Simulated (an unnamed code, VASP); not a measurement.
**One calculation of AlN, two programs**

```
Al N
1.0
     0.00000    2.02262    2.02262
     2.02262    0.00000    2.02262
     2.02262    2.02262    0.00000
Al N
1 1
Direct
  0.50000 0.50000 0.50000
  0.00000 0.00000 0.00000
```

Measurements of this composition are mostly on another form, of space group No. 186.

Alike in both runs: functional PBEsol; k mesh 10 × 10 × 10; occupations gaussian, width 0.02 eV; no spin polarisation.

The unnamed code relaxed the structure, and its values are those at the end. VASP's run is a single point on that final structure, the one shown.

|  | VASP | unnamed code |
| --- | --- | --- |
| version | VASP 6.6.1 | unnamed code |
| potentials or method | VASP PAW PBE potentials, release 64 (Al, N) | scalar-relativistic, plane waves, PAW |
| plane-wave cutoff (eV) | 520 | 420 |
| valence electrons in the cell | 8 | 8 |

```tsv
	VASP	unnamed code	unnamed code less VASP
gap on the k mesh at the Fermi level (eV)	4.54	4.55	+0.005
least direct gap on the mesh (eV)	5.65	5.63	-0.020
pressure (GPa)	-0.1	0.0	+0.09
```

With one functional, cell and mesh, what is left measures potentials, basis and numerics.

Caveats: the PAW data sets were made with another functional, which shifts forces and pressure a little (VASP). PBEsol gaps usually lie below the measured ones, often by a third to a half. A k mesh can miss the band edges.

Run times:

- unnamed code: 1.9 s of wall time on 2 threads of an Intel Xeon Platinum 8488C (Sapphire Rapids), started by `dft run input.yaml --threads 2 --pin off --max-ram 5120MiB --backend cpu --events-out ev --progress --plain --runs-dir out`.

Each time is that of a single run on a host shared with other jobs, which can slow it. The unnamed code's time covers its whole relaxation, of 7 steps. The unnamed code was a development build. These times show the scale of the cost.
